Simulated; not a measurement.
Crystal: MgGeP2.

```
Ge P Mg
1.0
    -2.87964    2.87964    5.31203
     2.87964   -2.87964    5.31203
     2.87964    2.87964   -5.31203
Ge P Mg
2 4 2
Direct
  0.75000 0.25000 0.50000
  0.00000 0.00000 0.00000
  0.65544 0.12500 0.03044
  0.09456 0.62500 0.96956
  0.37500 0.34456 0.46956
  0.87500 0.90544 0.53044
  0.25000 0.75000 0.50000
  0.50000 0.50000 0.00000
```

The cell comes from a database or a generator and needn't be the stable form of this composition.

Base run:

| Property | Result |
| --- | --- |
| Program | unnamed code |
| Functional | LDA |
| Potentials or basis | built-in PAW |
| Cutoff | 420 eV (not typed: the program's choice for these potentials) |
| k mesh | 5 × 5 × 5 |
| Occupations | fermi-dirac, width 0.05 eV |
| Spin | no spin polarisation |

Its results: band gap on the k mesh 1.33 eV, direct; pressure -1.9 GPa; largest force 0.020 eV/Å.

Q: The run is repeated on the same cell with these changes: functional from LDA to PBE. What comes out?

A: Band gap on the k mesh 1.48 eV, direct; pressure 1.8 GPa; largest force 0.160 eV/Å.

PBE binds less tightly than LDA, so the same cell stands under more pressure.

Caveats: the PAW data sets come from PBE, with cores solved anew for the run's functional, which leaves a small shift of forces and pressure (some runs).

Wall time of the runs with 8 atoms in the input: PBE band structure, 6.6 s; LDA band structure, 12 s. They ran on 4 threads of Intel Xeon Platinum 8559C (Emerald Rapids). The times give a sense of scale, and aren't a controlled comparison. The hosts were shared with other jobs. The program was a development build.
